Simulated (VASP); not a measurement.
# Mg3Sb2 (P-3m1) in VASP: further runs

One crystal, Mg3Sb2, is run at these levels: BLYP+D3(BJ), BLYP+D4, PBE, PW91; tasks: relaxation of cell and atoms, single point.

All numbers are computed with VASP 6.6.1; they aren't measurements. Logs are shortened: lines on timing, memory, paths and dates and some standing lists are left out, and cuts for length are marked.

### 1 The structure

It takes space group P-3m1 (No. 164, trigonal). The conventional cell has a = 4.582 Å, b = 4.582 Å, c = 7.244 Å, α = 90.00°, β = 90.00°, γ = 120.00°. Sb (site symmetry 3m) has 7 Mg at 2.82 to 3.15 Å as nearest neighbours. Mg (site symmetry -3m) has 6 Sb at 3.15 Å as nearest neighbours. Around Mg (site symmetry 3m) lie 4 Sb at 2.82 to 2.86 Å.

### 2 Relaxation of cell and atoms, BLYP+D3(BJ)

Input file INCAR:

```
PREC     = Accurate       # precision mode
ENCUT    = 600            # plane-wave cutoff, eV
EDIFF    = 1E-7           # SCF threshold, eV
ISMEAR   = -1             # smearing method
SIGMA    = 0.05           # smearing width, eV
LREAL    = False          # projectors in reciprocal space
LASPH    = True           # aspherical terms in the spheres
NELM     = 80             # most SCF steps
ALGO     = Fast           # electronic algorithm
ISIF     = 3              # what is computed and relaxed
LWAVE    = False          # write WAVECAR
LCHARG   = False          # write CHGCAR
GGA      = B5             # functional
ALDAX    = 1.0          
AGGAX    = 1.0          
AGGAC    = 1.0          
ALDAC    = 0.0          
IVDW     = 12             # dispersion correction
VDW_S6   = 1.0          
VDW_S8   = 2.6996       
VDW_A1   = 0.4298       
VDW_A2   = 4.2359       
IBRION   = 2              # ionic algorithm
NSW      = 40             # ionic steps
EDIFFG   = -0.01          # ionic threshold
```

Input file KPOINTS:

```
regular mesh
0
Gamma
  7 7 4
```

Input file POSCAR:

```
Mg3Sb2
1.0
    4.5820000000      0.0000000000      0.0000000000
   -2.2910000000      3.9681284001      0.0000000000
    0.0000000000      0.0000000000      7.2440000000
Sb Mg
2 3
Direct
    0.6666666667      0.3333333333      0.7650000000
    0.3333333333      0.6666666667      0.2350000000
    0.0000000000      0.0000000000      0.0000000000
    0.6666666667      0.3333333333      0.3700000000
    0.3333333333      0.6666666667      0.6300000000
```

Potentials or basis: VASP PAW PBE potentials, release 64 (Sb, Mg).

Started as:

```bash
$ cat potpaw_PBE.64/Sb/POTCAR potpaw_PBE.64/Mg/POTCAR > POTCAR
$ mpirun -np 1 vasp_std > vasp.out
```

OUTCAR:

```text
PREC = Accurate
   ENCUT = 600
   EDIFF = 1E-7
   ISMEAR = -1
   LREAL = False
   LASPH = True
   NELM = 80
   ISIF = 3
   GGA = B5
   IVDW = 12
   IBRION = 2
   NSW = 40
   EDIFFG = -0.01
 IVDW          = 12

 ion  position               nearest neighbor table
   1  0.667  0.333  0.765-   5 2.82   5 2.82   5 2.82   4 2.86   3 3.15   3 3.15   3 3.15
   2  0.333  0.667  0.235-   4 2.82   4 2.82   4 2.82   5 2.86   3 3.15   3 3.15   3 3.15
   3  0.000  0.000  0.000-   1 3.15   2 3.15   2 3.15   1 3.15   1 3.15   2 3.15
   4  0.667  0.333  0.370-   2 2.82   2 2.82   2 2.82   1 2.86   5 3.25   5 3.25   5 3.25
   5  0.333  0.667  0.630-   1 2.82   1 2.82   1 2.82   2 2.86   4 3.25   4 3.25   4 3.25

  LATTYP: Found a hexagonal cell.
 ALAT       =     4.5820000000
 C/A-ratio  =     1.5809690092

  Lattice vectors:

 A1 = (   4.5820000000,   0.0000000000,   0.0000000000)
 A2 = (  -2.2910000000,   3.9681284001,   0.0000000000)
 A3 = (   0.0000000000,   0.0000000000,   7.2440000000)

Analysis of symmetry for initial positions (statically):
=====================================================================
 Subroutine PRICEL returns:
 Original cell was already a primitive cell.

 Routine SETGRP: Setting up the symmetry group for a
 hexagonal supercell.

 Subroutine GETGRP returns: Found 12 space group operations
 (whereof 12 operations were pure point group operations)
 out of a pool of 24 trial point group operations.

The static configuration has the point symmetry D_3d.

Analysis of symmetry for dynamics (positions and initial velocities):
=====================================================================
 Subroutine PRICEL returns:
 Original cell was already a primitive cell.

 Routine SETGRP: Setting up the symmetry group for a
 hexagonal supercell.

 Subroutine GETGRP returns: Found 12 space group operations
 (whereof 12 operations were pure point group operations)
 out of a pool of 24 trial point group operations.

The dynamic configuration has the point symmetry D_3d.

 Subroutine INISYM returns: Found 12 space group operations
 (whereof 12 operations are pure point group operations),
 and found     1 'primitive' translations

----------------------------------------------------------------------------------------

                                     Primitive cell

  volume of cell :     131.7101

  direct lattice vectors                    reciprocal lattice vectors
     4.582000000  0.000000000  0.000000000     0.218245308  0.126003987  0.000000000
    -2.291000000  3.968128400  0.000000000     0.000000000  0.252007974  0.000000000
     0.000000000  0.000000000  7.244000000     0.000000000  0.000000000  0.138045279
[... 103 lines left out ...]
   EMIN   =  10.00;   EMAX   =-10.00  energy-range for DOS
   EFERMI =   0.00;   METHOD = LEGACY
   ISMEAR =    -1;   SIGMA  =   0.05  broadening in eV -4-tet -1-fermi 0-gaus
   EFERMI_NEDOS =   21; number of points for ismear=-14 and -15
   IALGO  =     68    algorithm
   IMIX   =      4    mixing-type and parameters
     AMIX     =   0.40;   BMIX     =  1.00
     AMIX_MAG =   1.60;   BMIX_MAG =  1.00
  volume/ion in A,a.u.               =      26.34       177.76
  Fermi-wavevector in a.u.,A,eV,Ry     =   0.810790  1.532171  8.944205  0.657381
  Thomas-Fermi vector in A             =   1.920030
   LORBIT       =      0    0 simple, 1 ext, 2 COOP (PROOUT), +10 PAW based schemes
   GGA     = B5    functional components
   LHFCALC =     F    Hartree Fock is set to
   AEXX    =    0.0000 exact exchange contribution
   IVDW    =    12    specifies the selected vdW correction
   LEPSILON=     F    determine dielectric tensor
   LRPA    =     F    only Hartree local field effects (RPA)
 conjugate gradient relaxation of ions
 non-spin polarized calculation
 RMM-DIIS sequential band-by-band and
  energy-cutoff  :      600.00
  volume of cell :      131.71
 maximum number of plane-waves:      4408
 NGX is ok and might be reduce to    40
   NGX = 19   NGY = 19   NGZ = 29

--------------------------------------- Ionic step        1  -------------------------------------------

 number of electron      16.0000000 magnetization

 Free energy of the ion-electron system (eV)
  ---------------------------------------------------
  ext. energy  EPLUGINS =         0.00000000
  ---------------------------------------------------
  free energy    TOTEN  =       -11.39273793 eV

  energy without entropy =      -11.39241110  energy(sigma->0) =      -11.39257451

------------------------ aborting loop because EDIFF is reached ----------------------------------------

 Edisp (eV)   -4.00454

 E8    (eV) :    -2.9907
[... 114 lines left out ...]
  FREE ENERGIE OF THE ION-ELECTRON SYSTEM (eV)
  ---------------------------------------------------
  free  energy   TOTEN  =       -15.4768536557 eV

  energy  without entropy=      -15.4767066120  energy(sigma->0) =      -15.47678013

[... ionic steps 4 to 7 ...]

--------------------------------------- Ionic step        8  -------------------------------------------

 number of electron      16.0000001 magnetization

------------------------ aborting loop because EDIFF is reached ----------------------------------------
[... 81 lines left out ...]
--------------------------------------- Ionic step       10  -------------------------------------------

 number of electron      16.0000001 magnetization

 Free energy of the ion-electron system (eV)
  ---------------------------------------------------
  ext. energy  EPLUGINS =         0.00000000
  ---------------------------------------------------
  free energy    TOTEN  =       -11.20356095 eV

  energy without entropy =      -11.20324535  energy(sigma->0) =      -11.20340315

 E-fermi :   5.5382     XC(G=0):  -8.4107

 val. band max:        5.3949638670   @ k =   0.0000   0.0000   0.0000
 cond. band min:       5.7713153086   @ k =   0.0000   0.4286   0.2500
 fundamental gap:      0.3763514416
 Fermi energy:         5.5381524541

 k-point     1 :       0.0000    0.0000    0.0000
  band No.  band energies     occupation
      1      -5.1644      2.00000
      2      -3.8240      2.00000
      3       0.2991      2.00000
      4       4.3003      2.00000
      5       4.3003      2.00000
      6       5.0247      1.99993
      7       5.0247      1.99993
      8       5.3950      1.89205
      9       6.9768      0.00000
     10       6.9821      0.00000
     11       8.6869      0.00000
     12       8.6869      0.00000
[... 331 lines left out ...]
 k-point    24 :       0.4286   -0.0000    0.5000
  band No.  band energies     occupation
      1      -3.8301      2.00000
      2      -3.7537      2.00000
      3       0.4630      2.00000
      4       0.8176      2.00000
      5       3.5395      2.00000
      6       3.6175      2.00000
      7       3.7791      2.00000
      8       3.7918      2.00000
      9       6.0041      0.00018
     10       7.0445      0.00000
     11       7.3951      0.00000
     12       7.9535      0.00000

 [... further k-points ...]

------------------------ aborting loop because EDIFF is reached ----------------------------------------

 Edisp (eV)   -4.29358

 E8    (eV) :    -3.2075
[... 28 lines left out ...]
  FREE ENERGIE OF THE ION-ELECTRON SYSTEM (eV)
  ---------------------------------------------------
  free  energy   TOTEN  =       -15.4971361662 eV

  energy  without entropy=      -15.4968205682  energy(sigma->0) =      -15.49697837

 reached required accuracy - stopping structural energy minimisation
```

OSZICAR:

```text
N       E                     dE             d eps       ncg     rms          rms(c)
DAV:   1     0.607968469043E+02    0.60797E+02   -0.57570E+03   672   0.114E+03
DAV:   2    -0.734342671635E+01   -0.68140E+02   -0.62916E+02   824   0.150E+02
DAV:   3    -0.120038277824E+02   -0.46604E+01   -0.44233E+01   888   0.399E+01
[... 95 lines left out ...]
RMM:   2    -0.112035633568E+02    0.43370E-05   -0.26025E-05   672   0.333E-02    0.657E-03
RMM:   3    -0.112035614189E+02    0.19379E-05   -0.79980E-06   672   0.158E-02    0.186E-03
RMM:   4    -0.112035611285E+02    0.29036E-06   -0.86164E-07   674   0.705E-03    0.948E-04
RMM:   5    -0.112035609946E+02    0.13390E-06   -0.19588E-07   451   0.353E-03    0.741E-04
RMM:   6    -0.112035609512E+02    0.43428E-07   -0.38850E-08   409   0.171E-03
  10 F= -.15497136E+02 E0= -.15496978E+02  d E =-.379485E-04
```

CONTCAR:

```text
Mg3Sb2
   1.00000000000000
     4.4731932914794958    0.0000000000000000   -0.0000000000000000
    -2.2365966457397479    3.8738990264219773    0.0000000000000000
    -0.0000000000000000   -0.0000000000000000    7.1196050449037118
  Sb              Mg
     2     3
Direct
     0.6666666667000030    0.3333333332999970    0.7750091282608755
     0.3333333332999970    0.6666666667000030    0.2249908717391244
     1.0000000000000000    1.0000000000000000    0.0000000000000000
     0.6666666667000030    0.3333333332999970    0.3691173369045189
     0.3333333332999970    0.6666666667000030    0.6308826630954810

  0.00000000E+00  0.00000000E+00  0.00000000E+00
  0.00000000E+00  0.00000000E+00  0.00000000E+00
  0.00000000E+00  0.00000000E+00  0.00000000E+00
  0.00000000E+00  0.00000000E+00  0.00000000E+00
  0.00000000E+00  0.00000000E+00  0.00000000E+00
```

Run time: 5.7 min. Hardware: 1 thread of Intel Xeon 6975P-C (Granite Rapids), shared host; peak memory 0.35 GiB.

Results:

```
Free energy                            : -15.4971 eV
Relaxed volume                         : 24.67 Å³/atom
Relaxed cell                           : a = 4.473 Å, b = 4.473 Å, c = 7.120 Å, α = 90.00°, β = 90.00°, γ = 120.00°
Space group after relaxing (to 0.05 Å) : P-3m1 (No. 164)
Energy gained by relaxing              : 20.0 meV/atom
Ionic steps                            : 10
Pressure after relaxing                : 0.0 GPa
Largest force after relaxing           : 0.006 eV/Å
Band gap on the k mesh                 : 0.38 eV, indirect (least direct gap 1.48 eV)
Dispersion energy per atom             : -0.859 eV
```

Forces in eV/Å, atoms in the order of the input:
```
Sb   0.000  0.000 -0.001
Sb   0.000  0.000  0.001
Mg   0.000  0.000  0.000
Mg   0.000  0.000  0.006
Mg   0.000  0.000 -0.006
```

The path:
```
step  energy change (eV)  largest force (eV/Å)  pressure (GPa)  volume (Å³)
   1              0.0000                0.3843           -2.46       131.71
   2             -0.0791                0.3985            0.09       124.14
   3             -0.0796                0.3994            0.33       123.52
   4             -0.0931                0.2160            0.15       123.56
   5             -0.0983                0.0569           -0.02       123.60
   6             -0.0997                0.0254           -0.03       123.55
   7             -0.0998                0.0148           -0.04       123.53
   8             -0.0998                0.0117            0.01       123.40
   9             -0.0998                0.0100            0.04       123.33
  10             -0.0999                0.0061            0.02       123.37
```

Final structure:
```
Sb Mg
1.0
     4.47319    0.00000    0.00000
    -2.23660    3.87390    0.00000
     0.00000    0.00000    7.11961
Sb Mg
2 3
Cartesian
  2.2366 1.2913 5.5178
  0.0000 2.5826 1.6018
  2.2366 3.8739 0.0000
  2.2366 1.2913 2.6280
  0.0000 2.5826 4.4916
```

Caveat: the PAW data sets were made with another functional, which shifts forces and pressure a little; spin-orbit coupling is left out, which moves the levels of the heavy elements; an odd mesh through Γ misses points on the zone boundary, where band edges often lie.

(Continued in part 2 of 2.)
